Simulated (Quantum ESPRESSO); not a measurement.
A calculation with Quantum ESPRESSO 7.5 of NiTe (Imgreite) (ASE script, structure from a POSCAR):

The input run.py:

```python
import numpy as np
from ase.calculators.espresso import Espresso, EspressoProfile
from ase.io import read

atoms = read('POSCAR')
atoms.set_initial_magnetic_moments([0.0, 0.0, 1.0, 1.0])

input_data = {
    'control': {'calculation': 'scf', 'prefix': 'pwscf', 'outdir': './tmp', 'tprnfor': True, 'tstress': True, 'disk_io': 'nowf'},
    'system': {'ecutwfc': 55.0, 'ecutrho': 440.0, 'nbnd': 36, 'occupations': 'smearing', 'smearing': 'fd', 'degauss': 0.00367493, 'nspin': 2},
    'electrons': {'conv_thr': 8e-10, 'electron_maxstep': 120, 'mixing_beta': 0.3},
}
pseudopotentials = {'Ni': 'ni_pbe_v1.4.uspp.F.UPF', 'Te': 'Te_pbe_v1.uspp.F.UPF'}
profile = EspressoProfile(command='mpirun -n 2 pw.x -nk 2', pseudo_dir='pseudo')
dft = Espresso(profile=profile, input_data=input_data, pseudopotentials=pseudopotentials, kpts=(8, 8, 5), koffset=(0, 0, 0))
atoms.calc = dft

print(f'energy {atoms.get_potential_energy():.8f} eV')
print('forces (eV/A)')
print(np.round(atoms.get_forces(), 6))
print('stress (eV/A^3, Voigt)')
print(np.round(atoms.get_stress(), 8))
print(f'Fermi level {dft.get_fermi_level():.4f} eV')
```

POSCAR

```
NiTe
1.0
    3.9570000000      0.0000000000      0.0000000000
   -1.9785000000      3.4268625228      0.0000000000
    0.0000000000      0.0000000000      5.3540000000
Te Ni
2 2
Direct
    0.6666666667      0.3333333333      0.7500000000
    0.3333333333      0.6666666667      0.2500000000
    0.0000000000      0.0000000000      0.5000000000
    0.0000000000      0.0000000000      0.0000000000
```

Potentials or basis: SSSP 1.3 efficiency PBE.

Run with:

```console
$ OMP_NUM_THREADS=1 python run.py
```

Task: Write the same calculation in another form: native input, structure typed inline.

Result: As run:

pw.in

```
&CONTROL
  calculation = 'scf'
  prefix = 'pwscf'
  outdir = './tmp'
  pseudo_dir = './pseudo'
  tprnfor = .true.
  tstress = .true.
  disk_io = 'nowf'
/
&SYSTEM
  ibrav = 0
  nat = 4
  ntyp = 2
  ecutwfc = 55
  ecutrho = 440
  nbnd = 36
  occupations = 'smearing'
  smearing = 'fd'
  degauss = 0.00367493
  nspin = 2
  starting_magnetization(1) = 0
  starting_magnetization(2) = 0.0556
/
&ELECTRONS
  conv_thr = 8d-10
  electron_maxstep = 120
  mixing_beta = 0.3
/
ATOMIC_SPECIES
Te   127.6000 Te_pbe_v1.uspp.F.UPF
Ni    58.6934 ni_pbe_v1.4.uspp.F.UPF
CELL_PARAMETERS angstrom
   3.9570000000    0.0000000000    0.0000000000
  -1.9785000000    3.4268625228    0.0000000000
   0.0000000000    0.0000000000    5.3540000000
ATOMIC_POSITIONS crystal
Te     0.6666666667    0.3333333333    0.7500000000
Te     0.3333333333    0.6666666667    0.2500000000
Ni     0.0000000000    0.0000000000    0.5000000000
Ni     0.0000000000    0.0000000000    0.0000000000
K_POINTS automatic
8 8 5 0 0 0
```

Potentials or basis: SSSP 1.3 efficiency PBE.

Command:

```sh
$ OMP_NUM_THREADS=1 mpirun -n 2 pw.x -nk 2 -in pw.in > pw.out
```

Both were run:

|  | ASE script, structure from a POSCAR | native input, structure typed inline |
| --- | --- | --- |
| Pressure | 4.2 GPa | 4.2 GPa |
| Band gap on the k mesh | none (metal or under the smearing width) | none (metal or under the smearing width) |
| Net moment | 0.00 μB per cell | 0.00 μB per cell |
| Absolute moment | 0.00 μB per cell | 0.00 μB per cell |
| Valence electrons inside the program's atomic spheres | Te 2.99; Ni 17.05 | Te 2.99; Ni 17.05 |

Keys that steer only the numerical path or the files written may differ.

Two timed runs behind this (PBE single point; inputs of 4 atoms) took 2.1 min of wall time each, on 2 MPI ranks of Arm Neoverse V1. The hosts were shared with other jobs.
